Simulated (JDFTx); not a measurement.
# ZrB (Fm-3m) in JDFTx: reference runs

Aim: a first look at ZrB with PBE, on the cell as given and on a disturbed one, then over a range of volumes.

All numbers are computed with JDFTx 1.7.0 (patched build); they aren't measurements. Logs are shortened: lines on timing, memory, paths and dates and some standing lists are left out, and cuts for length are marked. The log counts tension as positive stress, the text compression.

## (1) The crystal as given

The structure is cubic, space group Fm-3m (No. 225). The conventional cell has a = 4.650 Å, b = 4.650 Å, c = 4.650 Å, α = 90.00°, β = 90.00°, γ = 90.00°. Zr (site symmetry m-3m) is surrounded by 6 B at 2.33 Å. B (site symmetry m-3m) is surrounded by 6 Zr at 2.33 Å.

## (2) Single point, PBE

ZrB.in

```
lattice \
    0.0000000000     4.3936132398     4.3936132398 \
    4.3936132398     0.0000000000     4.3936132398 \
    4.3936132398     4.3936132398     0.0000000000
coords-type Lattice
ion Zr     0.0000000000     0.0000000000     0.0000000000 1
ion B      0.5000000000     0.5000000000     0.5000000000 1

ion-species pseudo/Zr.upf
ion-species pseudo/B.upf
elec-cutoff 38
elec-ex-corr gga-PBE
kpoint-folding 10 10 10
elec-smearing Fermi 0.0018374661
elec-n-bands 13
electronic-SCF nIterations 100 energyDiffThreshold 1e-08
electronic-minimize nIterations 30 energyDiffThreshold 1e-7
converge-empty-states yes
forces-output-coords Cartesian

dump-name run.$VAR
dump End Ecomponents EigStats BandEigs Kpoints Forces Stress ElecDensity Dtot KEdensity
```

Potentials or basis: PseudoDojo-SR-PBE-0.5-standard.

Run with:

```bash
jdftx -c 1 -i ZrB.in -o ZrB.out
```

Standard output:

```text
*************** JDFTx 1.7.0 (patched build) ***************

Input parsed successfully to the following command list (including defaults):
[... the input with its defaults ...]

---------- Setting up symmetries ----------

Found 48 point-group symmetries of the bravais lattice
Found 48 space-group symmetries with basis
Applied RMS atom displacement 0 bohrs to make symmetries exact.

---------- Initializing the Grid ----------
R =
[            0      4.39361      4.39361  ]
[      4.39361            0      4.39361  ]
[      4.39361      4.39361            0  ]
unit cell volume = 169.627
G =
[  -0.715036   0.715036   0.715036  ]
[   0.715036  -0.715036   0.715036  ]
[   0.715036   0.715036  -0.715036  ]
Minimum fftbox size, Smin = [  36  36  36  ]
Chosen fftbox size, S = [  36  36  36  ]

---------- Exchange Correlation functional ----------
Initalized PBE GGA exchange.
Initalized PBE GGA correlation.

---------- Setting up pseudopotentials ----------
Width of ionic core gaussian charges (only for fluid interactions / plotting) set to 0

Reading pseudopotential file 'pseudo/Zr.upf':
  'Zr' pseudopotential, 'PBE' functional
  Generated using ONCVPSP code by D. R. Hamann
  12 valence electrons, 4 orbitals, 6 projectors, 1001 radial grid points, with lMax = 2
    4S    l: 0   occupation:  2.0   eigenvalue: -2.003021
    4P    l: 1   occupation:  6.0   eigenvalue: -1.192945
    4D    l: 2   occupation:  2.0   eigenvalue: -0.132262
    5S    l: 0   occupation:  2.0   eigenvalue: -0.163149
  Core radius for overlap checks: 1.48 bohrs.

Reading pseudopotential file 'pseudo/B.upf':
  'B' pseudopotential, 'PBE' functional
  Generated using ONCVPSP code by D. R. Hamann
  3 valence electrons, 2 orbitals, 4 projectors, 1001 radial grid points, with lMax = 1
    2S    l: 0   occupation:  2.0   eigenvalue: -0.347027
    2P    l: 1   occupation:  1.0   eigenvalue: -0.132548
  Core radius for overlap checks: 1.18 bohrs.

Initialized 2 species with 2 total atoms.

Folded 1 k-points by 10x10x10 to 1000 k-points.

---------- Setting up k-points, bands, fillings ----------
Reduced to 47 k-points under symmetry.
Computing the number of bands and number of electrons
Calculating initial fillings.
nElectrons:  15.000000   nBands: 13   nStates: 47

----- Setting up reduced wavefunction bases (one per k-point) -----
average nbasis = 1897.725 , ideal nbasis = 1897.863

---------- Setting up ewald sum ----------
Optimum gaussian width for ewald sums = 1.995503 bohr.
Real space sum over 1331 unit cells with max indices [  5  5  5  ]
Reciprocal space sum over 2197 terms with max indices [  6  6  6  ]

---------- Allocating electronic variables ----------
Initializing wave functions:  linear combination of atomic orbitals
Zr pseudo-atom occupations:   s ( 2 2 )  p ( 6 )  d ( 2 )
B pseudo-atom occupations:   s ( 2 )  p ( 1 )
	FillingsUpdate:  mu: +0.551937545  nElectrons: 15.000000
LCAOMinimize: Iter:   0  F: -50.1549563764381219  |grad|_K:  4.335e-03  alpha:  1.000e+00
	FillingsUpdate:  mu: +0.546950196  nElectrons: 15.000000
LCAOMinimize: Iter:   1  F: -50.1965363943924814  |grad|_K:  1.777e-04  alpha:  4.205e-01  linmin:  2.619e-01  cgtest: -8.430e-01
	FillingsUpdate:  mu: +0.546697744  nElectrons: 15.000000
[... 7 lines of inner loops ...]
	FillingsUpdate:  mu: +0.546952860  nElectrons: 15.000000
LCAOMinimize: Iter:   5  F: -50.1966164495051004  |grad|_K:  8.599e-09  alpha:  4.114e-01  linmin: -5.012e-03  cgtest:  3.588e-02
LCAOMinimize: Encountered beta<0, resetting CG.
LCAOMinimize: Converged (|Delta F|<1.000000e-06 for 2 iters).

-------- Electronic minimization -----------
Will mix electronic density at each iteration.
	FillingsUpdate:  mu: +0.546952860  nElectrons: 15.000000
	FillingsUpdate:  mu: +0.542080507  nElectrons: 15.000000
SCF: Cycle:  0   F: -50.229379992631088   dF: -3.276e-02   |Residual|: 2.696e-02   |deigs|: 1.716e-02
	FillingsUpdate:  mu: +0.540106354  nElectrons: 15.000000
SCF: Cycle:  1   F: -50.229907269693783   dF: -5.273e-04   |Residual|: 1.388e-02   |deigs|: 5.724e-03
	FillingsUpdate:  mu: +0.538302736  nElectrons: 15.000000
SCF: Cycle:  2   F: -50.229994950556609   dF: -8.768e-05   |Residual|: 2.486e-03   |deigs|: 3.895e-03
	FillingsUpdate:  mu: +0.538586744  nElectrons: 15.000000
SCF: Cycle:  3   F: -50.229996559390216   dF: -1.609e-06   |Residual|: 1.152e-03   |deigs|: 9.149e-04
	FillingsUpdate:  mu: +0.538418804  nElectrons: 15.000000
SCF: Cycle:  4   F: -50.229997268114815   dF: -7.087e-07   |Residual|: 2.538e-04   |deigs|: 3.269e-04
	FillingsUpdate:  mu: +0.538456155  nElectrons: 15.000000
SCF: Cycle:  5   F: -50.229997346738799   dF: -7.862e-08   |Residual|: 3.869e-05   |deigs|: 1.098e-04
	FillingsUpdate:  mu: +0.538456356  nElectrons: 15.000000
SCF: Cycle:  6   F: -50.229997362385930   dF: -1.565e-08   |Residual|: 1.883e-05   |deigs|: 9.839e-05
	FillingsUpdate:  mu: +0.538455484  nElectrons: 15.000000
SCF: Cycle:  7   F: -50.229997366945156   dF: -4.559e-09   |Residual|: 4.620e-06   |deigs|: 8.452e-05
	FillingsUpdate:  mu: +0.538454954  nElectrons: 15.000000
SCF: Cycle:  8   F: -50.229997368286156   dF: -1.341e-09   |Residual|: 4.692e-06   |deigs|: 5.612e-05
SCF: Converged (|Delta E|<1.000000e-08 for 2 iters).

Setting wave functions to eigenvectors of Hamiltonian
Converging empty states (this may take a while): |deigs|: 1.076e-03

# Stress tensor in Cartesian coordinates [Eh/a0^3]:
[  -0.00117645            0            0  ]
[            0  -0.00117645            0  ]
[            0            0  -0.00117645  ]

# Ionic positions in lattice coordinates:
ion Zr   0.000000000000000   0.000000000000000   0.000000000000000 1
ion B   0.500000000000000   0.500000000000000   0.500000000000000 1

# Forces in Cartesian coordinates:
force Zr   0.000000000000000   0.000000000000000   0.000000000000000 1
force B  -0.000000000000000   0.000000000000000  -0.000000000000000 1

# Energy components:
   Eewald =      -44.3794561833085766
       EH =        6.2389382572928787
     Eloc =      -26.1960945494427548
      Enl =        5.4494858856277819
      Exc =      -11.3456085576077079
 Exc_core =        3.3452864501637314
       KE =       16.6577719565790723
-------------------------------------
     Etot =      -50.2296767406955809
       TS =        0.0003206275905750
-------------------------------------
        F =      -50.2299973682861562

IonicMinimize: Iter:   0  F: -50.229997368286156  |grad|_K:       -nan
IonicMinimize: None of the convergence criteria satisfied after 0 iterations.

#--- Lowdin population analysis ---
# oxidation-state Zr +0.566
# oxidation-state B -0.542

Dumping 'run.eigStats' ...
	eMin: -1.180442 at state 0 ( [ +0.000000 +0.000000 +0.000000 ] spin 0 )
	HOMO: +0.536882 at state 31 ( [ +0.100000 +0.200000 +0.300000 ] spin 0 )
	mu  : +0.538456
	LUMO: +0.539096 at state 36 ( [ +0.100000 +0.300000 +0.500000 ] spin 0 )
	eMax: +1.030071 at state 5 ( [ +0.000000 +0.000000 +0.500000 ] spin 0 )
	HOMO-LUMO gap: +0.002215
	Optical gap  : +0.018229 at state 31 ( [ +0.100000 +0.200000 +0.300000 ] spin 0 )
Done!
```

Run time: 35 s. Hardware: 1 thread of Intel Xeon Platinum 8488C (Sapphire Rapids), shared host; peak memory 0.09 GiB.

What came out:

```yaml
Free_energy: -1366.8279 eV
Pressure: 34.6 GPa
Band_gap_on_the_k_mesh: none (metal or under the smearing width)
Loewdin_charges: Zr +0.57; B -0.54 e
```

Caveat: the pressure on the cell as given is tens of GPa.

## (3) Single point, PBE (atoms moved at random, drawn with an rms of 0.05 Å)

Changes to ZrB.in since step 2:

```diff
@@ -5,4 +5,4 @@
 coords-type Lattice
-ion Zr     0.0000000000     0.0000000000     0.0000000000 1
-ion B      0.5000000000     0.5000000000     0.5000000000 1
+ion Zr    -0.0015920000     0.0098860000     0.0041700000 1
+ion B      0.5024290000     0.4913190000     0.5152160000 1
 
@@ -21,2 +21,2 @@
 dump-name run.$VAR
-dump End Ecomponents EigStats BandEigs Kpoints Forces Stress ElecDensity Dtot KEdensity
+dump End Ecomponents EigStats BandEigs Kpoints Forces Stress
```

Potentials or basis: PseudoDojo-SR-PBE-0.5-standard.

Run with:

```bash
jdftx -c 1 -i ZrB.in -o ZrB.out
```

Run time: 5.9 min. Hardware: 1 thread of Intel Xeon Platinum 8488C (Sapphire Rapids), shared host; peak memory 0.62 GiB.

It converged, with:

```
Free energy            : -1366.8149 eV
Pressure               : 34.8 GPa
Largest force          : 0.503 eV/Å
Band gap on the k mesh : none (metal or under the smearing width)
Loewdin charges        : Zr +0.57; B -0.54 e
```

Forces on the atoms (eV/Å):
```
Zr  -0.170  0.341 -0.329
B    0.170 -0.341  0.329
```

Stress tensor (GPa, compression positive):
```
34.60  0.07 -0.07
 0.07 34.86  0.14
-0.07  0.14 34.83
```

Levels at points of the mesh, in eV from the Fermi level:
| k point | band 6 | band 7 | band 8 | band 9 | band 10 | band 11 |
| --- | --- | --- | --- | --- | --- | --- |
| (0.00, 0.00, 0.00) | 1.87 | 1.90 | 1.92 | 3.43 | 3.54 | 3.90 |
| (0.00, 0.00, 0.50) | -3.61 | -1.41 | -1.41 | 5.77 | 5.77 | 7.37 |
| (0.00, 0.50, 0.00) | -3.60 | -1.42 | -1.42 | 5.77 | 5.77 | 7.37 |
| (0.00, 0.50, 0.50) | -1.14 | -0.31 | 2.53 | 2.58 | 5.51 | 6.93 |
| (0.50, 0.00, 0.00) | -3.61 | -1.41 | -1.40 | 5.77 | 5.77 | 7.36 |
| (0.50, 0.00, 0.50) | -1.13 | -0.30 | 2.54 | 2.57 | 5.50 | 6.93 |
| (0.50, 0.50, 0.00) | -1.13 | -0.30 | 2.54 | 2.57 | 5.50 | 6.93 |
| (0.50, 0.50, 0.50) | -3.61 | -1.41 | -1.40 | 5.77 | 5.77 | 7.36 |

Caveat: forces may be off by hundredths of an eV/Å.

## (4) Equation of state, PBE, 11.81 Å³/atom (volume scaled by 0.94)

ZrB.in

```
lattice \
    0.0000000000     4.3039224968     4.3039224968 \
    4.3039224968     0.0000000000     4.3039224968 \
    4.3039224968     4.3039224968     0.0000000000
coords-type Lattice
ion Zr     0.0000000000     0.0000000000     0.0000000000 1
ion B      0.5000000000     0.5000000000     0.5000000000 1

ion-species pseudo/Zr.upf
ion-species pseudo/B.upf
elec-cutoff 38
elec-ex-corr gga-PBE
kpoint-folding 10 10 10
elec-smearing Fermi 0.0018374661
elec-n-bands 13
electronic-SCF nIterations 100 energyDiffThreshold 1e-08
electronic-minimize nIterations 30 energyDiffThreshold 1e-7
forces-output-coords Cartesian

dump-name run.$VAR
dump End Ecomponents EigStats BandEigs Kpoints Forces Stress ElecDensity Dtot KEdensity
```

Run with:

```bash
jdftx -c 1 -i ZrB.in -o ZrB.out
```

It took 30 s on 1 thread of Intel Xeon Platinum 8488C (Sapphire Rapids), shared host; peak memory 0.09 GiB.

The run converged. Its results:

```
Free energy            : -1366.4144 eV
Pressure               : 54.0 GPa
Band gap on the k mesh : none (metal or under the smearing width)
Loewdin charges        : Zr +0.52; B -0.50 e
```

## (5) Equation of state, PBE, 12.07 Å³/atom (volume scaled by 0.96)

Changes to ZrB.in since step 4:

```diff
@@ -1,5 +1,5 @@
 lattice \
-    0.0000000000     4.3039224968     4.3039224968 \
-    4.3039224968     0.0000000000     4.3039224968 \
-    4.3039224968     4.3039224968     0.0000000000
+    0.0000000000     4.3342328087     4.3342328087 \
+    4.3342328087     0.0000000000     4.3342328087 \
+    4.3342328087     4.3342328087     0.0000000000
 coords-type Lattice
@@ -20,2 +20,2 @@
 dump-name run.$VAR
-dump End Ecomponents EigStats BandEigs Kpoints Forces Stress ElecDensity Dtot KEdensity
+dump End Ecomponents EigStats BandEigs Kpoints Forces Stress
```

Run with:

```bash
jdftx -c 1 -i ZrB.in -o ZrB.out
```

It took 32 s on 1 thread of Intel Xeon Platinum 8488C (Sapphire Rapids), shared host; peak memory 0.08 GiB.

It converged, with:

```yaml
Free_energy: -1366.5727 eV
Pressure: 47.0 GPa
Band_gap_on_the_k_mesh: none (metal or under the smearing width)
Loewdin_charges: Zr +0.54; B -0.51 e
```

## (6) Equation of state, PBE, 12.32 Å³/atom (volume scaled by 0.98)

Changes to ZrB.in since step 5:

```diff
@@ -1,5 +1,5 @@
 lattice \
-    0.0000000000     4.3342328087     4.3342328087 \
-    4.3342328087     0.0000000000     4.3342328087 \
-    4.3342328087     4.3342328087     0.0000000000
+    0.0000000000     4.3641250141     4.3641250141 \
+    4.3641250141     0.0000000000     4.3641250141 \
+    4.3641250141     4.3641250141     0.0000000000
 coords-type Lattice
```

Potentials or basis: PseudoDojo-SR-PBE-0.5-standard.

Run with:

```bash
jdftx -c 1 -i ZrB.in -o ZrB.out
```

Run time: 37 s. Hardware: 1 thread of Intel Xeon Platinum 8488C (Sapphire Rapids), shared host; peak memory 0.09 GiB.

The run converged. Its results:

```
Free energy            : -1366.7100 eV
Pressure               : 40.5 GPa
Band gap on the k mesh : none (metal or under the smearing width)
Loewdin charges        : Zr +0.55; B -0.53 e
```

## (7) Equation of state, PBE, 12.57 Å³/atom

Changes to ZrB.in since step 6:

```diff
@@ -1,5 +1,5 @@
 lattice \
-    0.0000000000     4.3641250141     4.3641250141 \
-    4.3641250141     0.0000000000     4.3641250141 \
-    4.3641250141     4.3641250141     0.0000000000
+    0.0000000000     4.3936132398     4.3936132398 \
+    4.3936132398     0.0000000000     4.3936132398 \
+    4.3936132398     4.3936132398     0.0000000000
 coords-type Lattice
```

Potentials or basis: PseudoDojo-SR-PBE-0.5-standard.

Run with:

```bash
jdftx -c 1 -i ZrB.in -o ZrB.out
```

Standard output:

```text
*************** JDFTx 1.7.0 (patched build) ***************

[... 9 lines left out ...]
---------- Initializing the Grid ----------
R =
[            0      4.39361      4.39361  ]
[      4.39361            0      4.39361  ]
[      4.39361      4.39361            0  ]
unit cell volume = 169.627
G =
[  -0.715036   0.715036   0.715036  ]
[   0.715036  -0.715036   0.715036  ]
[   0.715036   0.715036  -0.715036  ]
Minimum fftbox size, Smin = [  36  36  36  ]
Chosen fftbox size, S = [  36  36  36  ]

---------- Exchange Correlation functional ----------
Initalized PBE GGA exchange.
Initalized PBE GGA correlation.

---------- Setting up pseudopotentials ----------
Width of ionic core gaussian charges (only for fluid interactions / plotting) set to 0

Reading pseudopotential file 'pseudo/Zr.upf':
  'Zr' pseudopotential, 'PBE' functional
  Generated using ONCVPSP code by D. R. Hamann
  12 valence electrons, 4 orbitals, 6 projectors, 1001 radial grid points, with lMax = 2
    4S    l: 0   occupation:  2.0   eigenvalue: -2.003021
    4P    l: 1   occupation:  6.0   eigenvalue: -1.192945
    4D    l: 2   occupation:  2.0   eigenvalue: -0.132262
    5S    l: 0   occupation:  2.0   eigenvalue: -0.163149
  Core radius for overlap checks: 1.48 bohrs.

Reading pseudopotential file 'pseudo/B.upf':
  'B' pseudopotential, 'PBE' functional
  Generated using ONCVPSP code by D. R. Hamann
  3 valence electrons, 2 orbitals, 4 projectors, 1001 radial grid points, with lMax = 1
    2S    l: 0   occupation:  2.0   eigenvalue: -0.347027
    2P    l: 1   occupation:  1.0   eigenvalue: -0.132548
  Core radius for overlap checks: 1.18 bohrs.

[... 42 lines left out ...]
	FillingsUpdate:  mu: +0.538586745  nElectrons: 15.000000
SCF: Cycle:  3   F: -50.229996559386102   dF: -1.609e-06   |Residual|: 1.152e-03   |deigs|: 9.149e-04
	FillingsUpdate:  mu: +0.538418804  nElectrons: 15.000000
SCF: Cycle:  4   F: -50.229997268116399   dF: -7.087e-07   |Residual|: 2.538e-04   |deigs|: 3.269e-04
	FillingsUpdate:  mu: +0.538456155  nElectrons: 15.000000
SCF: Cycle:  5   F: -50.229997346736660   dF: -7.862e-08   |Residual|: 3.869e-05   |deigs|: 1.098e-04
	FillingsUpdate:  mu: +0.538456356  nElectrons: 15.000000
SCF: Cycle:  6   F: -50.229997362384758   dF: -1.565e-08   |Residual|: 1.883e-05   |deigs|: 9.839e-05
	FillingsUpdate:  mu: +0.538455484  nElectrons: 15.000000
SCF: Cycle:  7   F: -50.229997366946598   dF: -4.562e-09   |Residual|: 4.620e-06   |deigs|: 8.452e-05
	FillingsUpdate:  mu: +0.538454954  nElectrons: 15.000000
SCF: Cycle:  8   F: -50.229997368284820   dF: -1.338e-09   |Residual|: 4.692e-06   |deigs|: 5.612e-05
SCF: Converged (|Delta E|<1.000000e-08 for 2 iters).

Setting wave functions to eigenvectors of Hamiltonian

# Stress tensor in Cartesian coordinates [Eh/a0^3]:
[  -0.00117639            0            0  ]
[            0  -0.00117639            0  ]
[            0            0  -0.00117639  ]

# Ionic positions in lattice coordinates:
ion Zr   0.000000000000000   0.000000000000000   0.000000000000000 1
ion B   0.500000000000000   0.500000000000000   0.500000000000000 1

# Forces in Cartesian coordinates:
force Zr   0.000000000000000  -0.000000000000000  -0.000000000000000 1
force B  -0.000000000000000   0.000000000000000  -0.000000000000000 1

# Energy components:
   Eewald =      -44.3794561833085766
       EH =        6.2389382578140991
     Eloc =      -26.1960945505545801
      Enl =        5.4494858858400850
      Exc =      -11.3456085577160071
 Exc_core =        3.3452864501637318
       KE =       16.6577719570669807
-------------------------------------
     Etot =      -50.2296767406942735
       TS =        0.0003206275905504
-------------------------------------
        F =      -50.2299973682848204

IonicMinimize: Iter:   0  F: -50.229997368284820  |grad|_K:  3.504e-40
IonicMinimize: Converged (|grad|_K<1.000000e-04).

#--- Lowdin population analysis ---
# oxidation-state Zr +0.566
# oxidation-state B -0.542

Dumping 'run.eigStats' ...
	eMin: -1.180442 at state 0 ( [ +0.000000 +0.000000 +0.000000 ] spin 0 )
	HOMO: +0.536881 at state 31 ( [ +0.100000 +0.200000 +0.300000 ] spin 0 )
	mu  : +0.538455
	LUMO: +0.539095 at state 36 ( [ +0.100000 +0.300000 +0.500000 ] spin 0 )
	eMax: +1.030069 at state 5 ( [ +0.000000 +0.000000 +0.500000 ] spin 0 )
	HOMO-LUMO gap: +0.002214
	Optical gap  : +0.018228 at state 31 ( [ +0.100000 +0.200000 +0.300000 ] spin 0 )
Done!
```

It took 32 s on 1 thread of Intel Xeon Platinum 8488C (Sapphire Rapids), shared host; peak memory 0.08 GiB.

Results:

```yaml
Free_energy: -1366.8279 eV
Pressure: 34.6 GPa
Band_gap_on_the_k_mesh: none (metal or under the smearing width)
Loewdin_charges: Zr +0.57; B -0.54 e
```

## (8) Equation of state, PBE, 12.82 Å³/atom (volume scaled by 1.02)

Changes to ZrB.in since step 7:

```diff
@@ -1,5 +1,5 @@
 lattice \
-    0.0000000000     4.3936132398     4.3936132398 \
-    4.3936132398     0.0000000000     4.3936132398 \
-    4.3936132398     4.3936132398     0.0000000000
+    0.0000000000     4.4227108641     4.4227108641 \
+    4.4227108641     0.0000000000     4.4227108641 \
+    4.4227108641     4.4227108641     0.0000000000
 coords-type Lattice
```

Run with:

```bash
jdftx -c 1 -i ZrB.in -o ZrB.out
```

Run time: 32 s. Hardware: 1 thread of Intel Xeon Platinum 8488C (Sapphire Rapids), shared host; peak memory 0.08 GiB.

The run converged. Its results:

```yaml
Free_energy: -1366.9279 eV
Pressure: 29.2 GPa
Band_gap_on_the_k_mesh: none (metal or under the smearing width)
Loewdin_charges: Zr +0.58; B -0.56 e
```

## (9) Equation of state, PBE, 13.07 Å³/atom (volume scaled by 1.04)

Changes to ZrB.in since step 8:

```diff
@@ -1,5 +1,5 @@
 lattice \
-    0.0000000000     4.4227108641     4.4227108641 \
-    4.4227108641     0.0000000000     4.4227108641 \
-    4.4227108641     4.4227108641     0.0000000000
+    0.0000000000     4.4514305706     4.4514305706 \
+    4.4514305706     0.0000000000     4.4514305706 \
+    4.4514305706     4.4514305706     0.0000000000
 coords-type Lattice
```

Potentials or basis: PseudoDojo-SR-PBE-0.5-standard.

Run with:

```bash
jdftx -c 1 -i ZrB.in -o ZrB.out
```

It took 32 s on 1 thread of Intel Xeon Platinum 8488C (Sapphire Rapids), shared host; peak memory 0.08 GiB.

The run converged. Its results:

```
Free energy            : -1367.0117 eV
Pressure               : 24.2 GPa
Band gap on the k mesh : none (metal or under the smearing width)
Loewdin charges        : Zr +0.59; B -0.57 e
```

## (10) Equation of state, PBE, 13.32 Å³/atom (volume scaled by 1.06)

Changes to ZrB.in since step 9:

```diff
@@ -1,5 +1,5 @@
 lattice \
-    0.0000000000     4.4514305706     4.4514305706 \
-    4.4514305706     0.0000000000     4.4514305706 \
-    4.4514305706     4.4514305706     0.0000000000
+    0.0000000000     4.4797843960     4.4797843960 \
+    4.4797843960     0.0000000000     4.4797843960 \
+    4.4797843960     4.4797843960     0.0000000000
 coords-type Lattice
```

Run with:

```bash
jdftx -c 1 -i ZrB.in -o ZrB.out
```

Wall time 38 s (1 thread of Intel Xeon Platinum 8488C (Sapphire Rapids), shared host); peak memory 0.09 GiB.

Results (log left out):

- Free energy: -1367.0804 eV
- Pressure: 19.6 GPa
- Band gap on the k mesh: none (metal or under the smearing width)
- Loewdin charges: Zr +0.61; B -0.58 e
